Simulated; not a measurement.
SiC (Moissanite 3C) under changes of volume

One of the cells (10.346 Å³/atom); the others are scaled copies at fixed shape and fractional positions:

```
Si C
1.0
     0.00000    2.17900    2.17900
     2.17900    0.00000    2.17900
     2.17900    2.17900    0.00000
Si C
1 1
Direct
  0.00000 0.00000 0.00000
  0.75000 0.75000 0.75000
```

| Item | Value |
| --- | --- |
| Program | unnamed code |
| Functional | RPBE |
| Dispersion | D4 |
| Potentials or basis | built-in PAW |
| Cutoff | 420 eV (not typed: the program's choice for these potentials) |
| k mesh | 10 × 10 × 10 |
| Occupations | fermi-dirac, width 0.05 eV |
| Spin | no spin polarisation |

```csv
volume (Å³/atom),energy over the lowest point (meV/atom),pressure (GPa),gap on the mesh (eV)
9.725,15.03,11.1,1.31
9.932,4.20,5.7,1.33
10.139,0.00,0.9,1.35
10.346,1.76,-3.5,1.37
10.553,8.92,-7.5,1.39
10.760,?,?,?
10.967,37.28,-14.2,1.42
```

Q: What does the run at 10.760 Å³/atom give?

A: Energy over the lowest point 20.94 meV/atom; pressure -11.0 GPa; gap on the mesh 1.41 eV.

Worked out: A Birch-Murnaghan fit of order 3 (a polynomial in V^(-2/3)) to the other rows has its minimum at 10.18 Å³/atom with B0 = V·E''(V) = 223 GPa and B' = 4.1. It gives 20.91 meV/atom at 10.760 Å³/atom, against the run's 20.94, and -dE/dV = -11.0 GPa, against -11.0. A straight line through the other rows of the gap, of slope 0.928 eV per unit of ln V, gives 1.41 eV, against the run's 1.41.

Energies are extrapolated to zero smearing.

Caveats: the PAW data sets come from PBE, with cores solved anew for the run's functional, which leaves a small shift of forces and pressure.

A mesh can miss the band edges.

Timing: 7 timed runs behind this (RPBE+D4 single point; inputs of 2 atoms) took 0.95 to 1.2 s of wall time each (median 0.97 s), on 2 threads of Arm Neoverse V1. Launch command: `dft run input.yaml --threads 2 --pin off --max-ram 5120MiB --backend cpu --events-out ev --progress --plain --runs-dir out`. The hosts were shared, so the times are rough. The program was a development build.
